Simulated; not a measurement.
## LuH₂, a database entry at a rescaled volume

```
Lu H
1.0
     0.00000    2.55695    2.55695
     2.55695    0.00000    2.55695
     2.55695    2.55695    0.00000
Lu H
1 2
Direct
  0.00000 0.00000 0.00000
  0.25000 0.25000 0.25000
  0.75000 0.75000 0.75000
```

Level: PBE, with U_eff = 1.12 eV on Lu f (all-electron-ortho-atomic projectors), no spin polarisation; 420 eV; 11×11×11 Γ-centred mesh; fermi-dirac occupations (width 0.1 eV); the program, fixed geometry.

(1) What do density and ELF say about some of the short contacts?

(2) How is the charge shared?

(3) Is there a gap?

(4) What does the stress say?

Origin: a database entry at a rescaled volume. Caveats: a Hubbard term without moments, so a magnetic state may lie lower.

Answers

(1) Lu–H at 2.21 Å: least valence density 0.25 e/Å³ and ELF 0.17 there. H–H at 2.56 Å: least valence density 0.12 e/Å³ and ELF 0.16 there. These are pseudo-fields; inside the PAW spheres they differ from the all-electron ones.

(2) Bader charges in e: Lu +1.61, H -0.81. In the mean Lu gives up most and H takes most.

(3) It is a metal, with about 0.63 states/eV a cell as the mean within 0.25 eV of the Fermi level, mostly Lu d (93 %).

(4) The pressure is -4.4 GPa (compression positive), so with the atoms held at these fractions the cell would first shrink.

Timing: the run behind this (3 atoms in its input) took 14 s on one thread (processor not recorded). The program was a development build.
